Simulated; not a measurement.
# How much do the gradients of NbSbO4 depend on the method?

Cell: an entry of the Crystallography Open Database (COD; perhaps a calculated or model structure) whose atoms were relaxed with PBE, the cell held.

```cif
data_structure
_symmetry_space_group_name_H-M 'P 1'
_symmetry_Int_Tables_number 1
_cell_length_a 5.5570
_cell_length_b 4.9320
_cell_length_c 11.7950
_cell_angle_alpha 90.000
_cell_angle_beta 90.000
_cell_angle_gamma 90.000
_cell_volume 323.27
loop_
_atom_site_label
_atom_site_type_symbol
_atom_site_fract_x
_atom_site_fract_y
_atom_site_fract_z
_atom_site_occupancy
Nb1 Nb 0.10423 0.98812 0.99833 1
Nb2 Nb 0.89577 0.01188 0.49833 1
Nb3 Nb 0.39577 0.48812 0.49833 1
Nb4 Nb 0.60423 0.51188 0.99833 1
Sb5 Sb 0.46424 0.04219 0.24636 1
Sb6 Sb 0.53576 0.95781 0.74636 1
Sb7 Sb 0.03576 0.54219 0.74636 1
Sb8 Sb 0.96424 0.45781 0.24636 1
O9 O 0.35672 0.28661 0.95551 1
O10 O 0.64328 0.71339 0.45551 1
O11 O 0.14328 0.78661 0.45551 1
O12 O 0.85672 0.21339 0.95551 1
O13 O 0.18294 0.83550 0.85018 1
O14 O 0.81706 0.16450 0.35018 1
O15 O 0.31706 0.33550 0.35018 1
O16 O 0.68294 0.66450 0.85018 1
O17 O 0.42689 0.80200 0.06183 1
O18 O 0.57311 0.19800 0.56183 1
O19 O 0.07311 0.30200 0.56183 1
O20 O 0.92689 0.69800 0.06183 1
O21 O 0.14533 0.16393 0.15989 1
O22 O 0.85467 0.83607 0.65989 1
O23 O 0.35467 0.66393 0.65989 1
O24 O 0.64533 0.33607 0.15989 1
```

Sites (sets of like atoms) are named by element and the number of their first atom in this list.

First run. Computed with an electronic-structure code: DFT, PBE, plane waves and PAW, scalar-relativistic, 420 eV cutoff, Γ-centred 4×4×2 k-points, Fermi–Dirac smearing 0.02 eV.

```
site  atom  V_zz (10²¹ V/m²)     η
  Nb     1              6.42  0.65
  Sb     5             -29.7  0.22
  O9     9              1.56  0.69
 O13    13              5.82  0.76
 O17    17             -2.11  0.49
 O21    21             -7.60  0.85
```

Second run. The same atoms and settings, except that the functional is r2SCAN and the cutoff is 500 eV.

**Question.** What does the second run give?

**Answer.** 

```tsv
site	atom	V_zz	η	change of V_zz
Nb	1	6.38	0.64	-0.04
Sb	5	-32.0	0.22	-2.35
O9	9	1.49	0.90	-0.07
O13	13	5.95	0.76	+0.13
O17	17	-2.13	0.40	-0.02
O21	21	-7.75	0.86	-0.15
```

The largest change of V_zz is on Sb, from -29.7 to -32.0. In per cent, |V_zz| changes by -1 on Nb, +8 on Sb, -5 to +2 on O (all sites that start above 0.5). Where |V_zz| stays above 0.1, η moves most on O9, from 0.69 to 0.90.

Without spin–orbit coupling (the program notes it for Nb and Sb) the gradients can shift by some per cent, and by up to a factor of two, as the program warns. With these PAW files V_zz is typically within 2 to 3 % of all-electron values, but misses above 10 % occur on Sb.
For the second run: The largest force is 0.6 eV/Å, so the atoms aren't at the calculated equilibrium and relaxing them would move these values.

Of two timed runs behind this (inputs of 24 atoms), the shorter took 3.1 min of wall time and the longer 7.3 min, on one thread of Arm Neoverse V2. Launch command: `dft run input.yaml --threads 1 --pin off --max-ram 3072MiB --backend cpu --events-out ev --progress --plain --runs-dir out`. The hosts were shared, and the program was a development build.
